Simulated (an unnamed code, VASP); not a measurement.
# AgCl (Fm-3m): VASP beside the unnamed code, part 2 of 2

One calculation is typed for both programs; each brings its own data sets. How far apart do they land? The cell is taken from a series of runs on this material, whose earlier steps may have relaxed, scaled, displaced or heated it; both programs get it as it stands.

VASP 6.6.1 and the unnamed code.

So far. Step 2 (VASP: single point, HSE06): The run ends at a pressure of 3.91 GPa.

## (3) the unnamed code: single point, HSE06

Level of this step: the unnamed code beside VASP: Kohn-Sham DFT, plane waves, HSE06 (unnamed code).

The unnamed code runs on its PAW soft_1 files.

The same cell, functional, mesh and smearing now go to the unnamed code.

File input.yaml:

```yaml
crystal:
  lattice:
    - [0.0, 2.7249695705, 2.7249695705]
    - [2.7249695705, 0.0, 2.7249695705]
    - [2.7249695705, 2.7249695705, 0.0]
  atoms:
    - { symbol: Ag, position: [0.0, 0.0, 0.0] }
    - { symbol: Cl, position: [0.5, 0.5, 0.5] }
basis:
  ecutwfc: 420
  xc_grid: 2
hamiltonian:
  xc: hse06
  pseudopotentials: { kind: paw, paw: { folder: soft_1 } }
kpoints:
  mp_grid: { grid: [6, 6, 6] }
scf:
  occupations: { method: fermi_dirac, width: 0.01 }
  max_iter: 150
output:
  forces: true
  stress: true
checkpoint:
  write: "../hse06.run"
  compress: false
  write_wavefunctions: false
  write_every: 100000
```

Command:

```console
> dft run input.yaml --threads 4 --pin off --max-ram 15073MiB --backend cpu --events-out ev --progress --plain --runs-dir out
```

Numbers of over 12 decimals in the logs are rounded to 6 here.

The program printed:

```text
Warning: output.stress: scf.convergence.dr2_threshold = 1e-7 eV (the SCF's general default) is looser than the 2e-10 eV advised for a printed stress (1e-10 eV for each atom of the cell: 2). What an SCF threshold leaves in a stress goes as its square root, and in the free energy as the threshold itself, and one threshold admits the most on a small cell: [figures from the program's tests cut] Set scf.convergence.dr2_threshold to 2e-10 eV or tighter. The threshold is an SCF's pass mark: one that does not reach it within its budget of iterations ends unconverged, or closes short of it on a stop that the run arms, and scf.convergence.dr2_threshold's page says what that costs each kind of run
Warning: output.stress: scf.exx.energy_threshold = 1e-6 eV is looser than the 2e-8 eV advised for a stress under a hybrid functional (1e-8 eV for each atom of the cell: 2). Every SCF of the exchange loop can meet its threshold on dr2 while the loop round them stops early: no threshold on dr2 bounds what that leaves in the stress. Set scf.exx.energy_threshold to 2e-8 eV or tighter. The threshold is the loop's pass mark: a loop that does not reach it within its budget of cycles ends unconverged, and scf.exx.energy_threshold's page has the law
Engine: dft, aarch64-unknown-linux-gnu
Pseudopotentials: kind: paw
Pseudopotential: Ag, paw, valence charge 19, recommended cutoff 420 eV (normal), soft_1/Ag.paw
Pseudopotential: Cl, paw, valence charge 7, recommended cutoff 420 eV (normal), soft_1/Cl.paw
Functional definition: HSE06
  parameter a = 0.25
  parameter omega = 0.11/bohr
  exchange = pbe_x - a*pbe_x_sr(omega) + a*exact_x_sr(omega)
  correlation = pbe_c
Crystal: 2 atoms, lattice volume = 40.468 Å³
Basis set: ecut = 420 eV, 749 PW (Γ), exchange–correlation on 54×54×54 points (8 copies of the dense FFT grid, shifted against one another)
Bands: 17, of which v1, the nominal top of the filled ones, is band 13 counted from 1 (12 counted from 0)
Symmetry: 48 space group operations
Space group: Fm-3m (ITA 225), of the structure as read, at distance tolerance 3.4e-5 Å
k-points: 16 of 216
Non-local potential: Ag, projectors of the file, l = 0: 3, l = 1: 2, l = 2: 2, l = 3: 1
Non-local potential: Cl, projectors of the file, l = 0: 2, l = 1: 2, l = 2: 1
PAW form: soft (Blöchl's): semilocal exchange-correlation on the pseudo side does not see the compensation charge
PAW frozen core: Ag, regenerated for the run's functional, and the local potential with it (the file was generated under x = pbe(κ = 0.804, μ = 0.219515), c = pbe(β = 0.066725))
PAW frozen core: Cl, regenerated for the run's functional, and the local potential with it (the file was generated under x = pbe(κ = 0.804, μ = 0.219515), c = pbe(β = 0.066725))
PAW one-centre angular grid: Ag, 590 points (default); XC on 96 Gauss nodes
PAW one-centre angular grid: Cl, 110 points (default); XC on 64 Gauss nodes
Initial density: superposition of atomic densities (chi_scale 0.1, normalization cell, long waves kept (reshape's long-wave potential 0.00 eV rms))
Initial wavefunctions: pseudopotential atomic-orbital guess
Functional: x = pbe(κ = 0.804, μ = 0.219515), c = pbe(β = 0.066725), warm-up for x = pbe(κ = 0.804, μ = 0.219515) + 0.25 (exact − pbe) at short range (hse, ω = 0.207870 Å⁻¹), c = pbe(β = 0.066725); HSE06 as pw.x's `hse` composes it (authors' and Libxc's form: `xc: wpbeh`)
SCF iter   1: F=—  HF=-8671.479358 eV  |F-HF|=—  |Δ(HF+E_count)|=         —  Δρ=5.99e-2  dr2=1.83e0  ethr=1.00e-1  ⟨swp⟩=6.4  Hψ=802  notcnv=0
preconditioner: auto → none  [insulator: Δε(μ)=1.113 eV  Ē_g=11.801 eV  σ=0.010 eV  W_gap=1.00  n_scr=14 (ndim 8)  ℏωp=24.8 eV  f_vac=0.004  D(μ)=0.00/eV (n_scr^D=0)]
SCF iter   2: F=—  HF=-8671.039322 eV  |F-HF|=—  |Δ(HF+E_count)|=   4.40e-1  Δρ=3.59e-2  dr2=4.63e-1  ethr=7.03e-3  ⟨swp⟩=3.9  Hψ=755  notcnv=0  defer=1
iter 3 solved again at ethr=2.47e-5 eV; its pass at ethr=1.78e-3 eV (dr2=6.42e-3 eV) is discarded
SCF iter   3: F=—  HF=-8670.905416 eV  |F-HF|=—  |Δ(HF+E_count)|=   1.34e-1  Δρ=6.50e-3  dr2=6.39e-3  ethr=2.47e-5  ⟨swp⟩=3.2  Hψ=1289  notcnv=0  defer=3
SCF iter   4: F=—  HF=-8670.909049 eV  |F-HF|=—  |Δ(HF+E_count)|=   3.63e-3  Δρ=2.59e-3  dr2=2.38e-3  ethr=2.46e-5  ⟨swp⟩=3.0  Hψ=724  notcnv=0
SCF iter   5: F=—  HF=-8670.908488 eV  |F-HF|=—  |Δ(HF+E_count)|=   5.61e-4  Δρ=7.01e-4  dr2=2.37e-4  ethr=9.16e-6  ⟨swp⟩=3.0  Hψ=619  notcnv=0
SCF iter   6: F=-8670.908417 eV  HF=-8670.908424 eV  |F-HF|=7.05e-6  |Δ(HF+E_count)|=   6.41e-5  Δρ=1.46e-4  dr2=1.01e-5  ethr=9.12e-7  ⟨swp⟩=3.0  Hψ=638  notcnv=0
SCF 1 stopped early in 6 iterations: F = -8670.908417 eV  dr2 = 1.01e-5
  greatest PAW one-centre occupation: 1.001 electrons in one spin orbital (limit 2), on the Ag atom at site 0 (counted from 0), in its partial waves of l = 0
Initial density: handed on by an earlier stage of this run
Initial wavefunctions: those handed on with the density
Functional: x = pbe(κ = 0.804, μ = 0.219515) + 0.25 (exact − pbe) at short range (hse, ω = 0.207870 Å⁻¹), c = pbe(β = 0.066725); HSE06 as pw.x's `hse` composes it (authors' and Libxc's form: `xc: wpbeh`)
Exchange kernel: α = 0.2500, screened, ω = 0.2079 Å⁻¹, Wigner–Seitz truncation, v(0) = 1046.4269 eV·Å³, q-mesh 6×6×6, nearest image of the exchange supercell L = 23.12 Å, pair-density grid 15×15×15, without the augmentation charges, whose exchange is taken in its separable form by FFT convolution over the k-point mesh (sized by the pseudopotential files, 24×24×24 at the most), smooth part of the exact exchange by density-matrix convolution
Frozen-core exchange: fock
SCF iter   1: F=—  HF=-8675.092760 eV  |F-HF|=—  |Δ(HF+E_count)|=         —  Δρ=1.01e-2  dr2=4.19e-2  ethr=3.90e-7  ⟨swp⟩=6.1  Hψ=1296  notcnv=0
preconditioner: auto → none  [insulator: Δε(μ)=2.408 eV  Ē_g=13.257 eV  σ=0.010 eV  W_gap=1.00  n_scr=14 (ndim 8)  ℏωp=24.8 eV  f_vac=0.024  D(μ)=0.00/eV (n_scr^D=0)]
SCF iter   2: F=—  HF=-8675.080090 eV  |F-HF|=—  |Δ(HF+E_count)|=   1.27e-2  Δρ=2.12e-3  dr2=1.81e-3  ethr=3.90e-7  ⟨swp⟩=4.9  Hψ=1028  notcnv=0
SCF iter   3: F=—  HF=-8675.087923 eV  |F-HF|=—  |Δ(HF+E_count)|=   7.83e-3  Δρ=1.61e-3  dr2=8.78e-4  ethr=3.90e-7  ⟨swp⟩=4.4  Hψ=917  notcnv=0
SCF iter   4: F=—  HF=-8675.087765 eV  |F-HF|=—  |Δ(HF+E_count)|=   1.58e-4  Δρ=3.14e-4  dr2=3.96e-5  ethr=3.90e-7  ⟨swp⟩=3.1  Hψ=738  notcnv=0
SCF iter   5: F=—  HF=-8675.087886 eV  |F-HF|=—  |Δ(HF+E_count)|=   1.20e-4  Δρ=1.34e-4  dr2=1.03e-5  ethr=8.59e-8  ⟨swp⟩=3.2  Hψ=630  notcnv=0
SCF iter   6: F=-8675.087882 eV  HF=-8675.087883 eV  |F-HF|=2.10e-7  |Δ(HF+E_count)|=   3.03e-6  Δρ=1.80e-5  dr2=1.66e-6  ethr=3.37e-8  ⟨swp⟩=3.0  Hψ=617  notcnv=0
SCF 2 stopped early in 6 iterations: F = -8675.087882 eV  dr2 = 1.66e-6
  greatest PAW one-centre occupation: 1.004 electrons in one spin orbital (limit 2), on the Ag atom at site 0 (counted from 0), in its partial waves of l = 0
hybrid outer 1: dexx = +8.980e-3 eV, tail = 3.20e-5 eV
Exchange kernel: α = 0.2500, screened, ω = 0.2079 Å⁻¹, Wigner–Seitz truncation, v(0) = 1046.4269 eV·Å³, q-mesh 6×6×6, nearest image of the exchange supercell L = 23.12 Å, pair-density grid 15×15×15, without the augmentation charges, whose exchange is taken in its separable form by FFT convolution over the k-point mesh (sized by the pseudopotential files, 24×24×24 at the most), smooth part of the exact exchange by density-matrix convolution
Frozen-core exchange: fock
SCF iter   1: F=—  HF=-8675.088086 eV  |F-HF|=—  |Δ(HF+E_count)|=         —  Δρ=8.50e-5  dr2=1.54e-6  ethr=6.16e-7  ⟨swp⟩=3.1  Hψ=667  notcnv=0
preconditioner: auto → none  [insulator: Δε(μ)=2.392 eV  Ē_g=13.171 eV  σ=0.010 eV  W_gap=1.00  n_scr=14 (ndim 8)  ℏωp=24.8 eV  f_vac=0.033  D(μ)=0.00/eV (n_scr^D=0)]
SCF iter   2: F=—  HF=-8675.088085 eV  |F-HF|=—  |Δ(HF+E_count)|=   4.08e-7  Δρ=2.68e-5  dr2=8.23e-8  ethr=4.76e-9  ⟨swp⟩=3.0  Hψ=594  notcnv=0
SCF iter   3: F=—  HF=-8675.088085 eV  |F-HF|=—  |Δ(HF+E_count)|=   1.14e-7  Δρ=8.15e-6  dr2=2.28e-8  ethr=2.68e-10  ⟨swp⟩=3.0  Hψ=675  notcnv=0
SCF iter   4: F=-8675.088085 eV  HF=-8675.088085 eV  |F-HF|=2.73e-11  |Δ(HF+E_count)|=   7.81e-9  Δρ=4.20e-7  dr2=7.46e-11  ethr=8.11e-11  ⟨swp⟩=3.0  Hψ=643  notcnv=0
SCF 3 converged in 4 iterations: F = -8675.088085 eV  dr2 = 7.46e-11
  Residual-converged pass: ⟨swp⟩=2.9  Hψ=500  notcnv=0  max |occ|·‖R‖ = 2.4e-6 eV (tolerance 2.4e-6 eV)  dr2=7.37e-11  dr2_onsite=1.89e-12  max |Δocc| = 0.0e0
hybrid outer 2: dexx = +3.904e-7 eV, tail = 2.70e-8 eV, Δε = 2.22e-3 eV (about 7.08e-5 eV left of the loop's levels)
hybrid SCF converged: 2 outer / 10 inner (+6 warm-up), last move |dexx| = 3.90e-7 eV, tail = 2.70e-8 eV
Stability not checked: this state was not tested for a lower state beside it, because the functional holds exact exchange (a hybrid, or Hartree-Fock), whose exchange loop this test does not read (fock_operator; see scf.lower_state_search)
Free energy (F): -8675.088086 eV
Frozen-core exchange: fock
Harris-Foulkes:  -8675.088086 eV  (|F-HF|=2.73e-11)
Internal energy: -8675.088086 eV  (E = F + TS)
E sigma→0 (E₀):  -8675.088086 eV
Fermi energy:    9.149028 eV
--- Per-component energies (eV) ---
  E_band       = -400.077784
  E_kinetic    = 624.611776
  E_local      = -3020.698625  (includes V_loc(G=0)·N_el)
  E_nonlocal   = 66.178749
  E_hartree    = 1409.987906
  E_xc         = -212.695474
  E_vxc        = -251.544768  (∫ρ·V_xc dr)
  E_exx        = -95.749274  (= α·E_x^exact, valence–valence)
  E_paw        = -4579.729197  (= ΣΔE_a)
  E_vpaw       = -447.103412  (= ΣTr[D̂ρ^β])
  E_aug_tail   = 0.000478  (compensation charges beyond the density's cutoff)
  E_ewald      = -2866.304424
  E_core_change = -0.690001  (= ΣΔE_core)
  E_smearing   = -0.000000  (= −TS)
  E_closure    = -0.000000  (closes the sum)
  Σ components = -8675.088086   (vs F -8675.088086, Δ=0.00e0)
--- Forces (eV/Å), atoms counted from 1 ---
  atom   1  Ag    -0.00000000     0.00000000    -0.00000000
  atom   2  Cl     0.00000000    -0.00000000    -0.00000000
  max |Σ_I F_I| component: 6.18e-30 eV/Å
--- Stress (GPa, compression-positive) ---
        4.389575      -0.000000      -0.000000
        0.000000       4.389575       0.000000
       -0.000000      -0.000000       4.389575
  P = ⅓ Tr σ = 4.3896 GPa (43.896 kbar)
--- Band table (eV; the first three rows and the last of 16) ---
  k-point 0: bands = [... 9 lower, 4.8541, 5.4744, 5.4744, 5.4744, 10.3341]
  k-point 1: bands = [... 9 lower, 4.9538, 5.4243, 6.4502, 6.4502, 11.5122]
  k-point 2: bands = [... 9 lower, 5.1615, 5.6085, 7.4993, 7.4993, 13.1323]
  k-point 15: bands = [... 9 lower, 5.3968, 5.4079, 5.4843, 6.3616, 13.1552]
  guard bands above this table: 3 of the run's 17 bands. The solve was not asked for them (output.publish_guard_bands: true or output.eigenvalues: true publishes all)
```

The job ended after 5.9 s (4 threads of Arm Neoverse V2, shared host; peak memory 1.1 GiB).

In the SCF lines HF is the Harris–Foulkes energy and dr2 the Hartree energy of the density residual, in eV; the loop may stop once dr2 is under the threshold and the program's other checks hold. Hψ counts applications of the Hamiltonian.

The run ends at a pressure of 4.39 GPa.

## (4) Differences

Known differences besides the potentials themselves: exact exchange at q = 0 is treated differently, which shows on coarse meshes; VASP keeps PBE cores, the unnamed code makes them for the functional; the data sets hold 26 valence electrons in the unnamed code (on its PAW soft_1 files) and 18 in VASP; the cutoff is 420 eV in the unnamed code and 400 eV in VASP; VASP takes a coarser grid for exact exchange (PRECFOCK = Fast). Total energies have different zeros and are not compared.

Compared:

| quantity | unnamed code | VASP | difference |
| --- | --- | --- | --- |
| pressure (GPa) | 4.39 | 3.91 | +0.48 |
| gap on the k mesh (eV) | 2.391 | 2.374 | +0.017 |

A gap on the mesh is an upper bound, since the band edges may lie between its points.

## (5) Summary of results

```json
{
 "difference in gap on the k mesh (single point, HSE06)": "0.017 eV"
}
```

In words: The difference in gap on the k mesh is 0.017 eV (single point, HSE06), within the 0.08 eV picked in this series as the mark of a large difference. The data sets hold unlike numbers of valence electrons (26 in the unnamed code and 18 in VASP), so part of the differences may come from the potentials. Such differences can come from data sets, numerical settings and the points named under the comparisons, not from the functional's error against experiment.

[Lines on the potential files, build, host, timing and source positions are cut from VASP's logs without a mark.]

[Logs are printed without paths, hosts, clocks, repeated set-up lines and the standing remarks that a program may print on its own settings, such as how far it seeks lower states.]

[Hosts, paths, dates, database ids (printed as entryN), source tags and the programs' standing remarks are cut or masked in the printed files.]

[VASP runs that did not converge can be left out without a line of their own.]
